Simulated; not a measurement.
## YIn3: the change of pressure with volume scale

All results are calculated. Periodic Kohn-Sham DFT of a crystal at fixed atoms, scaled to volume_scale times the given cell; pressure positive in compression, energy less spherical unpolarised free atoms, largest_vzz the field gradient of largest size among the nuclei.

The cell before it is scaled or strained (space group Pm-3m, No. 221):
```
YIn3
1.0
      4.6000     0.0000     0.0000
      0.0000     4.6000     0.0000
      0.0000     0.0000     4.6000
Y In
1 3
Direct
  0.00000 0.00000 0.00000
  0.00000 0.50000 0.50000
  0.50000 0.00000 0.50000
  0.50000 0.50000 0.00000
```

Settings of every row: method frozen-core PAW; functional PBEsol; relativity scalar; k mesh 8x8x8; filling fermi-dirac; smearing width 0.08 eV; wave cutoff 420 eV; paw set soft_2.

Atom start moment: 0 on all atoms.

Limits: PAW files made with PBE; field gradient without spin-orbit coupling on heavy atoms; no gap: field gradients move with the k mesh.

```csv
row,volume scale,V (Å³/atom),pressure (GPa),largest V_zz (1e21 V/m^2)
1,0.94,22.874,2.814,11.829
2,0.98,23.847,-0.071,11.444
3,1,24.334,-1.284,11.265
4,1.01,24.577,?,?
5,1.04,25.307,-3.327,10.934
```

Question: what pressure should row 4 give?

Worked fit of pressure. Take u = (V_r/V)^(2/3) − 1 with V_r = 24.09 Å³ an atom, which is twice the finite (Eulerian) strain; such expansions in the strain, on which the Birch-Murnaghan equation of state is built, carry the rest volume and the bulk modulus. The shown rows have u = 0.03513, 0.00678, -0.0067, -0.03232. Least squares give pressure = −0.6935 + 90.268 × u + 272.28 × u² GPa; a straight line predicts inner rows, each left out in turn, worse (root mean square 0.2 against 0.0043 GPa). The rows lie off it by 0.000, -0.002, 0.002, 0.000. The pressure vanishes at u = 0.0075, or V = 23.82 Å³ an atom, and there the bulk modulus at fixed shape and fractions is B = −V dP/dV = (2/3)(1 + u) dP/du = 63.4 GPa. The withheld row has u = -0.01325, so the fit gives −0.6935 + 90.268 × (-0.01325) + 272.28 × (-0.01325)² = -1.842 GPa.

The calculation gave -1.84 GPa. The fit lies 0.002 GPa (0.033 % of the column's range) below it; its largest miss of a shown row is 0.002 GPa.

The other values of row 4: largest V_zz 11.178 1e21 V/m^2.

Time and hardware: 5 timed runs behind this (inputs of 4 atoms) needed 6.1 to 23 s of wall time each (median 6.4 s), on one thread of Arm Neoverse V2. Launch command: `dft run input.yaml --threads 1 --pin off --max-ram 4096MiB --backend cpu --events-out ev --progress --plain --runs-dir out`. The hosts were shared, so the times are rough. The program was a development build.
